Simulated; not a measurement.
# YbB6 (Pm-3m): band structure with r2SCAN

Aim: the band structure of YbB6 with r2SCAN.

Everything below comes from runs of the program. Logs are shortened: lines on timing, memory, paths and dates and some standing lists are left out, and cuts for length are marked.

**Experimental background.**

“Electronic structure of YbB6: Is it a Topological Insulator or not?”, 2015, arxiv:1508.07212 reports, for a bulk crystal of YbB6 at 30 K: band gap 0.32 eV (direct).

How close the calculation comes is told below.

## (1) The structure

The structure is cubic, space group Pm-3m (No. 221). Conventional cell: a = 4.144 Å, b = 4.144 Å, c = 4.144 Å, α = 90.00°, β = 90.00°, γ = 90.00°. Yb (site symmetry m-3m) is surrounded by 24 B at 3.05 Å. B (site symmetry 4mm) is surrounded by 5 B at 1.72 Å.

## (2) Band structure, r2SCAN, collinear spin, ferromagnetic start

input.yaml

```yaml
crystal:
  lattice:
    - [4.1444, 0.0, 0.0]
    - [0.0, 4.1444, 0.0]
    - [0.0, 0.0, 4.1444]
  atoms:
    - { symbol: Yb, position: [0.0, 0.0, 0.0], spin: 1.0 }
    - { symbol: B, position: [0.5, 0.5, 0.793] }
    - { symbol: B, position: [0.5, 0.5, 0.207] }
    - { symbol: B, position: [0.5, 0.793, 0.5] }
    - { symbol: B, position: [0.793, 0.5, 0.5] }
    - { symbol: B, position: [0.5, 0.207, 0.5] }
    - { symbol: B, position: [0.207, 0.5, 0.5] }
hamiltonian:
  xc: r2scan
  pseudopotentials: { kind: paw }
magnetization:
  spin_polarized: true
kpoints:
  mp_grid: { grid: [6, 6, 6] }
  band_path:
    path:
      - [[0.0, 0.0, 0.0], [0.0, 0.5, 0.0], [0.5, 0.5, 0.0], [0.0, 0.0, 0.0], [0.5, 0.5, 0.5], [0.0, 0.5, 0.0]]
      - [[0.5, 0.5, 0.0], [0.5, 0.5, 0.5]]
    npoints: 10
scf:
  occupations: { method: fermi_dirac, width: 0.05 }
  n_extra_bands: 17
output:
  forces: true
  stress: true
  eigenvalues: true
  fatbands: true
```

Potentials or basis: built-in PAW.

Run with:

```sh
$ dft run input.yaml --threads 4 --pin off --max-ram 11264MiB --backend cpu --events-out ev --progress --plain --runs-dir out
```

Standard output:

```text
Warning: where an SCF of this run starts from atoms to list the orders of its open shells, Yb (site 0, from 0) starts with 0.44 μB on its 4f shell and 0.44 μB on its 5d shell, in the place of the 1.00 μB that the deck gives it: its open shells can hold no more by Hund's first rule. To start from spheres of the given moment, type scf.initial_density.shell_occupations: []
Warning: RAYON_NUM_THREADS=4 ignored (pool sized by the plan → 4); use --threads N
Yb: projections on atomic orbitals take those of the free atom [Kr 4d10] 4f14 5s2 5p6 5d0 6s2, of charge +0.00 (hamiltonian.pseudopotentials.projection_atoms); the dataset's partial waves leave at most 1.5e-4 of an orbital's norm unspanned inside its sphere
scf.n_extra_bands = 17 over 21 filled bands (N_el = 42.0): the run solves 38 bands
Engine: dft, x86_64-unknown-linux-gnu
Pseudopotentials: kind: paw
Pseudopotential: Yb, paw, valence charge 24, recommended cutoff 500 eV (meta_gga), Yb.paw
Pseudopotential: B, paw, valence charge 3, recommended cutoff 500 eV (meta_gga), B.paw
Functional definition: r2SCAN
  parameter k0 = 0.174
  parameter k1 = 0.065
  parameter a1 = 4.9479
  exchange = r2scan_x(k0 = k0, k1 = k1, a1 = a1)
  correlation = r2scan_c
Crystal: 7 atoms, lattice volume = 71.184 Å³
Basis set: ecut = 500 eV, 1839 PW (Γ), exchange–correlation on 128×128×128 points (64 copies of the dense FFT grid, shifted against one another)
Bands: 38, of which v1, the nominal top of the filled ones, is band 21 counted from 1 (20 counted from 0)
Symmetry: 48 space group operations
Space group: Pm-3m (ITA 221), of the structure as read, at distance tolerance 4.1e-5 Å
Magnetic group: BNS 221.92 (UNI 1594), of the structure as read, at distance tolerance 4.1e-5 Å
k-points: 20 of 216
Non-local potential: Yb, projectors of the file, l = 0: 3, l = 1: 2, l = 2: 2, l = 3: 3
Non-local potential: B, projectors of the file, l = 0: 2, l = 1: 2, l = 2: 1
PAW form: soft (Blöchl's): semilocal exchange-correlation on the pseudo side does not see the compensation charge
PAW frozen core: Yb, regenerated for the run's functional (the file was generated under x = pbe(κ = 0.804, μ = 0.2195149727645171), c = pbe(β = 0.06672455060314922))
PAW frozen core: B, regenerated for the run's functional (the file was generated under x = pbe(κ = 0.804, μ = 0.2195149727645171), c = pbe(β = 0.06672455060314922))
PAW one-centre angular grid: Yb, 2702 points (default); XC on 160 Gauss nodes
PAW one-centre angular grid: B, 302 points (default); XC on 160 Gauss nodes
Initial density: superposition of atomic densities (chi_scale 0.1, normalization cell)
Starting moments: Σ|m| = 1 μB on 1 of 7 sites
Initial wavefunctions: pseudopotential atomic-orbital guess
Functional: x = r2scan, c = r2scan; τ floored in thin density (d = 2e-4 eV/Å³)
SCF iter   1: F=—  HF=-14753.584460 eV  |F-HF|=—  |Δ(HF+E_count)|=         —  Δρ=5.02e-2 (↑5.02e-2 ↓4.56e-2)  dr2=1.62e1  dr2_τ=3.83e-1  dr2_m=3.32e-2  M=0.351 μB ∫|m|=0.388 μB  β_m=0.50  ethr=3.10e-3  ⟨swp⟩=5.5  Hψ=6520  notcnv=0  defer=17
Mixer restart at iter 1: flushing history
preconditioner: auto → Resta (q_TF=auto, 2.499 Å⁻¹)  ε∞=4.4  [insulator: Δε(μ)=0.191 eV  Ē_g=15.142 eV  σ=0.050 eV  W_gap=0.50  n_scr=18 (ndim 8)  ℏωp=27.8 eV  f_vac=0.000  D(μ)=5.51/eV (n_scr^D=80)  ε∞_Penn≈4.4]
spin=Collinear: Resta preconditioning applied to the charge; magnetization (m = ρ↑ − ρ↓) channel mixes plain (no charge-response kernel on spin).
SCF iter   2: F=—  HF=-14750.789065 eV  |F-HF|=—  |Δ(HF+E_count)|=    2.80e0  Δρ=3.46e-2 (↑3.46e-2 ↓3.21e-2)  dr2=8.00e0  dr2_τ=6.76e-3  dr2_m=2.27e-2  M=0.290 μB ∫|m|=0.338 μB  β_m=1.00  ethr=3.10e-3  ⟨swp⟩=3.1  Hψ=2780  notcnv=0  defer=382  κ⁻¹=1.0e0(r=1)
preconditioner: auto → Kerker (q_TF=auto, 2.499 Å⁻¹)  [metal: Δε(μ)=0.024 eV  Ē_g=15.072 eV  σ=0.050 eV  W_gap=0.12  n_scr=18 (ndim 8)  ℏωp=27.8 eV  f_vac=0.000  D(μ)=5.05/eV (n_scr^D=56)]
spin=Collinear: Kerker preconditioning applied to the charge; magnetization (m = ρ↑ − ρ↓) channel mixes plain (no charge-response kernel on spin).
SCF iter   3: F=—  HF=-14748.230164 eV  |F-HF|=—  |Δ(HF+E_count)|=    2.56e0  Δρ=8.70e-3 (↑8.70e-3 ↓8.34e-3)  dr2=4.46e-1  dr2_τ=4.74e-3  dr2_m=4.37e-4  M=0.208 μB ∫|m|=0.277 μB  β_m=0.30  ethr=3.10e-3  ⟨swp⟩=3.2  Hψ=3059  notcnv=0  defer=382  κ⁻¹=5.0e-2(r=2)
[... 13 lines left out ...]
SCF iter  17: F=—  HF=-14748.465075 eV  |F-HF|=—  |Δ(HF+E_count)|=   5.63e-7  Δρ=4.85e-6 (↑4.85e-6 ↓2.74e-6)  dr2=6.19e-9  dr2_τ=2.46e-10  dr2_m=7.53e-9  M=0.000 μB ∫|m|=0.001 μB  β_m=1.00  ethr=5.10e-11  ⟨swp⟩=2.0  Hψ=2365  notcnv=0  defer=380  κ⁻¹=5.9e-6(r=8)
SCF iter  18: F=—  HF=-14748.465076 eV  |F-HF|=—  |Δ(HF+E_count)|=   1.76e-7  Δρ=3.47e-6 (↑2.19e-6 ↓3.47e-6)  dr2=2.91e-9  dr2_τ=9.38e-11  dr2_m=4.56e-9  M=0.000 μB ∫|m|=0.000 μB  β_m=1.00  ethr=1.47e-11  ⟨swp⟩=2.1  Hψ=2358  notcnv=0  defer=380  κ⁻¹=1.4e-6(r=8)
SCF iter  19: F=—  HF=-14748.465076 eV  |F-HF|=—  |Δ(HF+E_count)|=   7.06e-8  Δρ=1.52e-6 (↑1.28e-6 ↓1.52e-6)  dr2=5.26e-10  dr2_τ=3.35e-11  dr2_m=1.03e-9  M=0.000 μB ∫|m|=0.000 μB  β_m=1.00  ethr=6.92e-12  ⟨swp⟩=2.0  Hψ=2365  notcnv=0  defer=380  κ⁻¹=3.6e-7(r=8)
iter 20 did not close the SCF: its close was put off for a magnetic moment that had not settled (scf_convergence_deferred on its scf_iter line)
SCF iter  20: F=-14748.465076 eV  HF=-14748.465076 eV  |F-HF|=1.58e-8  |Δ(HF+E_count)|=   1.80e-8  Δρ=4.58e-6 (↑4.58e-6 ↓1.11e-6)  dr2=2.18e-8  dr2_τ=1.29e-11  dr2_m=2.04e-9  M=0.000 μB ∫|m|=0.000 μB  β_m=1.00  ethr=1.25e-12  ⟨swp⟩=7.9  Hψ=8369  notcnv=0  κ⁻¹=8.6e-7(r=8)
iter 21 did not close the SCF: its close was put off for a magnetic moment that had not settled (scf_convergence_deferred on its scf_iter line)
SCF iter  21: F=-14748.465076 eV  HF=-14748.465076 eV  |F-HF|=2.70e-9  |Δ(HF+E_count)|=   2.18e-9  Δρ=3.35e-6 (↑3.35e-6 ↓3.50e-7)  dr2=8.49e-9  dr2_τ=7.04e-12  dr2_m=1.63e-9  M=0.000 μB ∫|m|=0.000 μB  β_m=1.00  ethr=1.25e-12  ⟨swp⟩=1.0  Hψ=3766  notcnv=0  κ⁻¹=1.9e-7(r=8)
iter 22 did not close the SCF: its close was put off for a magnetic moment that had not settled (scf_convergence_deferred on its scf_iter line)
SCF iter  22: F=-14748.465076 eV  HF=-14748.465076 eV  |F-HF|=3.49e-10  |Δ(HF+E_count)|=   6.10e-9  Δρ=1.46e-6 (↑2.83e-7 ↓1.46e-6)  dr2=1.33e-9  dr2_τ=2.01e-12  dr2_m=4.36e-10  M=0.000 μB ∫|m|=0.000 μB  β_m=0.30  ethr=1.25e-12  ⟨swp⟩=1.0  Hψ=4035  notcnv=0  κ⁻¹=1.6e-7(r=8)
iter 23 did not close the SCF: its close was put off for a magnetic moment that had not settled (scf_convergence_deferred on its scf_iter line)
SCF iter  23: F=-14748.465076 eV  HF=-14748.465076 eV  |F-HF|=3.94e-9  |Δ(HF+E_count)|=   2.35e-9  Δρ=1.53e-6 (↑1.01e-6 ↓1.53e-6)  dr2=3.68e-9  dr2_τ=1.34e-12  dr2_m=4.93e-11  M=0.000 μB ∫|m|=0.000 μB  β_m=1.00  ethr=1.25e-12  ⟨swp⟩=1.0  Hψ=4045  notcnv=0  κ⁻¹=6.4e-6(r=8)
SCF iter  24: F=-14748.465076 eV  HF=-14748.465076 eV  |F-HF|=5.40e-10  |Δ(HF+E_count)|=  4.00e-11  Δρ=5.07e-7 (↑3.23e-7 ↓5.07e-7)  dr2=4.77e-10  dr2_τ=3.67e-13  dr2_m=6.27e-12  M=0.000 μB ∫|m|=0.000 μB  ethr=1.25e-12  ⟨swp⟩=1.0  Hψ=4044  notcnv=0
SCF 1 converged in 24 iterations: F = -14748.465076 eV  dr2 = 4.77e-10
WARN: the starting moments were not kept: the SCF closed with an absolute magnetisation of 2.7e-5 μB, where they sum to 1 μB in size (1 site). That is at most 0.1 of that sum. Measured as dr2_m measures the in/out step, that magnetisation stands 1.3e-9 eV from none, at or under the dr2_threshold of 1.0e-7 eV: it is no larger than a step whose dr2_m would equal this threshold. The system may hold no moment; this SCF shows only that its start led to no more than that. To try another start: raise the starting moments (crystal.atoms[].spin, magnetization.per_species, magnetization.initial_magnetization, or on a non-collinear deck that types none of these the spinor_matrix: blocks that start its atoms; where the total moment is fixed, keep their sum and leave initial_magnetization as it is; typed ones take the place of any that the run laid by itself, positive ones on a crystal's lanthanoids without a Hubbard term where scf.initial_density.shell_occupations: [] is typed) or, if the notice of its spin-set hold's release reads "site moments contracting" or "site moments show no strong build", lengthen the hold (scf.mixing.spin_hold: { on: { confirm: 4 } }). Each may lead to a state that holds a moment. A second SCF, from the converged charge density, with the starting moments and any scf.initial_density.shell_occupations laid on it anew, would have followed, and was not run: the deck does not ask for one (magnetization.retry_lost_moments is false, the default). To let it run, set magnetization.retry_lost_moments: true and run the deck again, where that key's refused combinations let it; where memory then withholds it, that run's warning says so.
this state was not tested for a lower state beside it, because the mixer in use, unlike msr1, does not test its closes by its own steps (another_mixer; see scf.mixing.algorithm and scf.lower_state_search)
NSCF: frozen V_eff on 62 k-points
SCF converged after 24 iterations
Magnetization: 0.0000 μB (21.0000 up, 21.0000 down)
Absolute magnetization: 0.0000 μB (∫|ρ↑−ρ↓|, with the PAW one-centre terms)
Spin contamination: 0.0000 ħ² per cell (⟨S²⟩ above its minimum at these occupations)
Per-site moments (μB) at R_I (Å): [(2.387007159968248e-5, 1.2595782100224273), (8.506696719398345e-8, 0.7077599099999998), (8.50669671853423e-8, 0.7077599099999998), (8.506696728247488e-8, 0.7077599099999998), (8.506696717940504e-8, 0.7077599099999998), (8.506696712916817e-8, 0.7077599099999998), (8.506696716978496e-8, 0.7077599099999998)]
Free energy (F): -14748.465076 eV
Harris-Foulkes:  -14748.465076 eV  (|F-HF|=5.40e-10)
Internal energy: -14748.444805 eV  (E = F + TS)
E sigma→0 (E₀):  -14748.454941 eV
Entropy (-TS):   -0.020270 eV (-2.896 meV/atom)
Fermi energy:    11.297992 eV
--- Per-component energies (eV) ---
  E_band       = 78.967482
  E_kinetic    = 654.575707
  E_local      = -6538.246066  (includes V_loc(G=0)·N_el)
  E_nonlocal   = 615.161227
  E_hartree    = 2849.515002
  E_xc         = -351.658717
  E_vxc        = -480.201757  (∫ρ·V_xc dr)
  E_paw        = -7844.872114  (= ΣΔE_a)
  E_vpaw       = 102.549647  (= ΣTr[D̂ρ^β])
  E_aug_tail   = -0.000009  (compensation charges beyond the density's cutoff)
  E_vtau       = 26.096424  (kinetic-family band-sum trace: ∫τ·v_τ [+ j·A + Jᵃ·Aᵃ] dr)
  E_ewald      = -4133.658389
  E_core_change = 0.738554  (= ΣΔE_core)
  E_smearing   = -0.020270  (= −TS)
  E_closure    = 0.000000  (closes the sum)
  Σ components = -14748.465076   (vs F -14748.465076, Δ=0.00e0)
--- Forces (eV/Å), atoms counted from 1 ---
  atom   1  Yb     0.00000000     0.00000000     0.00000000
  atom   2  B      0.00000000    -0.00000000     1.57886241
  atom   3  B      0.00000000    -0.00000000    -1.57886241
  atom   4  B      0.00000000     1.57886241     0.00000000
  atom   5  B      1.57886241    -0.00000000     0.00000000
  atom   6  B     -0.00000000    -1.57886241     0.00000000
  atom   7  B     -1.57886241     0.00000000     0.00000000
  max |Σ_I F_I| component: 1.33e-15 eV/Å
--- Stress (GPa, compression-positive) ---
       -1.560586       0.000000       0.000000
       -0.000000      -1.560586       0.000000
        0.000000       0.000000      -1.560586
  P = ⅓ Tr σ = -1.5606 GPa (-15.606 kbar)
--- Band table (eV; the first three rows and the last of 40) ---
  k-point 0 ↑: bands = ["-41.9745", "-13.7326", "-13.7326", "-13.7326", "-5.1707", "3.0868", "3.3710", "3.3710", "3.3710", "5.0002", "5.0002", "9.9576", "9.9576", "9.9576", "10.8767", "10.8767", "10.8767", "10.9817", "11.0156", "11.0156", "11.0156", "13.8781", "13.8781", "13.8781", "14.6747", "14.6747", "16.5330", "16.9744", "16.9744", "16.9744", "18.5434", "18.5434", "18.5434", "25.2233", "25.2233", "25.2233", "25.2658", "25.2658"]
  k-point 1 ↑: bands = ["-41.9743", "-13.7514", "-13.7304", "-13.7304", "-5.0772", "1.9135", "3.4476", "3.4476", "3.7687", "5.0954", "6.1421", "9.2681", "9.2681", "10.0042", "10.8604", "10.9549", "10.9549", "11.0024", "11.0331", "11.0382", "11.0382", "12.4262", "14.4616", "14.4616", "14.9179", "15.8003", "16.3796", "16.5868", "16.5950", "16.5950", "19.4384", "19.7553", "19.7553", "22.4112", "25.2554", "25.2554", "25.2909", "25.7408"]
  k-point 2 ↑: bands = ["-41.9737", "-13.7885", "-13.7261", "-13.7261", "-4.8716", "0.7974", "3.6199", "3.6199", "3.9971", "5.3094", "7.8992", "8.3270", "8.3270", "10.0911", "10.7215", "10.9704", "10.9919", "10.9919", "11.0625", "11.0625", "11.1666", "11.2734", "14.4702", "14.4702", "14.6258", "15.8699", "16.0679", "17.7525", "17.7525", "18.2200", "19.4753", "20.0706", "21.6856", "21.6856", "24.9852", "25.1711", "25.1711", "25.3771"]
  k-point 19 ↓: bands = ["-41.9713", "-13.7794", "-13.7794", "-13.7794", "-4.2931", "1.3691", "1.3691", "1.3691", "6.0432", "6.0432", "6.0432", "9.4351", "9.4351", "9.4351", "10.9449", "10.9747", "10.9747", "10.9747", "10.9919", "10.9919", "10.9919", "14.5476", "15.8680", "17.1614", "17.1614", "17.2430", "17.2430", "17.2430", "19.4271", "19.4271", "19.4271", "19.7429", "19.7429", "19.7429", "20.7916", "20.7916", "21.0679", "21.0679"]
```

Wall time 7.2 s (4 threads of Intel Xeon 6975P-C (Granite Rapids), shared host); peak memory 0.66 GiB.

Results:

```
Free energy            : -14748.4651 eV
Pressure               : -1.6 GPa
Largest force          : 1.579 eV/Å
Band gap on the k mesh : none (metal or under the smearing width)
Net moment             : 0.00 μB per cell
Absolute moment        : 0.00 μB per cell
```

Forces on the atoms (eV/Å):
```
Yb   0.000  0.000  0.000
B    0.000  0.000  1.579
B    0.000  0.000 -1.579
B    0.000  1.579  0.000
B    1.579  0.000  0.000
B    0.000 -1.579  0.000
B   -1.579  0.000  0.000
```

Levels at the corners of the path, in eV from the Fermi level:
Spin up:
| point | band 18 | band 19 | band 20 | band 21 | band 22 | band 23 | band 24 | band 25 |
| --- | --- | --- | --- | --- | --- | --- | --- | --- |
| Γ | -0.32 | -0.28 | -0.28 | -0.28 | 2.58 | 2.58 | 2.58 | 3.38 |
| X | -0.29 | -0.24 | -0.23 | -0.23 | -0.04 | 2.98 | 2.98 | 3.05 |
| M | -0.29 | -0.27 | -0.25 | -0.25 | 2.77 | 2.77 | 4.41 | 4.56 |
| Γ | -0.32 | -0.28 | -0.28 | -0.28 | 2.58 | 2.58 | 2.58 | 3.38 |
| R | -0.32 | -0.31 | -0.31 | -0.31 | 3.25 | 4.57 | 5.86 | 5.86 |
| X | -0.29 | -0.24 | -0.23 | -0.23 | -0.04 | 2.98 | 2.98 | 3.05 |
| M | -0.29 | -0.27 | -0.25 | -0.25 | 2.77 | 2.77 | 4.41 | 4.56 |
| R | -0.32 | -0.31 | -0.31 | -0.31 | 3.25 | 4.57 | 5.86 | 5.86 |
Spin down:
```
point  band 17  band 18  band 19  band 20  band 21  band 22  band 23  band 24  band 25  band 26
    Γ    -0.42    -0.32    -0.28    -0.28    -0.28     2.58     2.58     2.58     3.38     3.38
    X    -0.29    -0.29    -0.24    -0.23    -0.23    -0.04     2.98     2.98     3.05     4.23
    M    -0.29    -0.29    -0.27    -0.25    -0.25     2.77     2.77     4.41     4.56     5.02
    Γ    -0.42    -0.32    -0.28    -0.28    -0.28     2.58     2.58     2.58     3.38     3.38
    R    -0.32    -0.32    -0.31    -0.31    -0.31     3.25     4.57     5.86     5.86     5.95
    X    -0.29    -0.29    -0.24    -0.23    -0.23    -0.04     2.98     2.98     3.05     4.23
    M    -0.29    -0.29    -0.27    -0.25    -0.25     2.77     2.77     4.41     4.56     5.02
    R    -0.32    -0.32    -0.31    -0.31    -0.31     3.25     4.57     5.86     5.86     5.95
```

Caveat: the magnetic or orbital state may not be the lowest; spin-orbit coupling is left out, which moves the levels of the heavy elements; without U or exact exchange the f levels are misplaced, which can shift volumes; the PAW data sets come from PBE, with cores solved anew for the run's functional, which leaves a small shift of forces and pressure; forces of over 1 eV/Å show positions far from the minimum, so gaps and moduli don't describe the material at rest; the starting moments weren't kept.

## (3) Comparison with measurements

Step 2. Measured gap of YbB6: 0.32 eV (direct; 30 K; “Electronic structure of YbB6: Is it a Topological Insulator or not?”, 2015, arxiv:1508.07212). This calculation gives 0.00 eV (-0.32 eV). Spin-orbit coupling on Yb is left out. The value is that of r2SCAN on a finite k mesh, which can miss the band edges, without temperature or zero-point motion.
